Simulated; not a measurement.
Na2CO3: field gradients at two levels of theory

Cell: a Materials Project structure (computed, not necessarily an observed phase), atoms as given.

```cif
data_structure
_symmetry_space_group_name_H-M 'P 1'
_symmetry_Int_Tables_number 1
_cell_length_a 5.2106
_cell_length_b 5.2106
_cell_length_c 6.0727
_cell_angle_alpha 90.000
_cell_angle_beta 90.000
_cell_angle_gamma 120.000
_cell_volume 142.78
loop_
_atom_site_label
_atom_site_type_symbol
_atom_site_fract_x
_atom_site_fract_y
_atom_site_fract_z
_atom_site_occupancy
Na1 Na 0.33333 0.66667 0.25000 1
Na2 Na 0.66667 0.33333 0.75000 1
Na3 Na 0.00000 0.00000 0.50000 1
Na4 Na 0.00000 0.00000 0.00000 1
C5 C 0.66667 0.33333 0.25000 1
C6 C 0.33333 0.66667 0.75000 1
O7 O 0.80963 0.61926 0.25000 1
O8 O 0.19037 0.38074 0.75000 1
O9 O 0.19037 0.80963 0.75000 1
O10 O 0.38074 0.19037 0.25000 1
O11 O 0.80963 0.19037 0.25000 1
O12 O 0.61926 0.80963 0.75000 1
```

Sites (sets of like atoms) are named by element and the number of their first atom in this list.

First run. Method: Kohn–Sham DFT, PBE, plane waves and PAW, scalar-relativistic, 420 eV cutoff, Γ-centred 5×5×4 k-points, Fermi–Dirac smearing 0.02 eV.

```tsv
site	atom	V_zz (10²¹ V/m²)	η
Na1	1	1.96	0.00
Na3	3	-0.40	0.00
C	5	2.70	0.00
O	7	-11.57	0.98
```

Second run. The same atoms and settings, except that the functional is r2SCAN and the cutoff is 500 eV.

(1) Given the first result, estimate the second.

Results:

(1) 

```json
{"site": "Na1", "atom": "1", "V_zz": "2.04", "η": "0.00", "change of V_zz": "+0.08"}
{"site": "Na3", "atom": "3", "V_zz": "-0.40", "η": "0.00", "change of V_zz": "0.00"}
{"site": "C", "atom": "5", "V_zz": "3.19", "η": "0.00", "change of V_zz": "+0.49"}
{"site": "O", "atom": "7", "V_zz": "-11.97", "η": "0.98", "change of V_zz": "-0.40"}
```

The largest change of V_zz is on C, from 2.70 to 3.19. In per cent, |V_zz| changes by +4 on Na, +18 on C, +4 on O (all sites that start above 0.5).

For the second run: The largest force is 0.3 eV/Å, so the atoms aren't at the calculated equilibrium and relaxing them would move these values.

Cost: of two timed runs behind this (inputs of 12 atoms), the shorter took 4.9 s of wall time and the longer 10 s, on one thread of Intel Xeon 6975P-C (Granite Rapids). Launch command: `dft run input.yaml --threads 1 --pin off --max-ram 2560MiB --backend cpu --events-out ev --progress --plain --runs-dir out`. The hosts were shared, so the times are rough. The program was a development build.
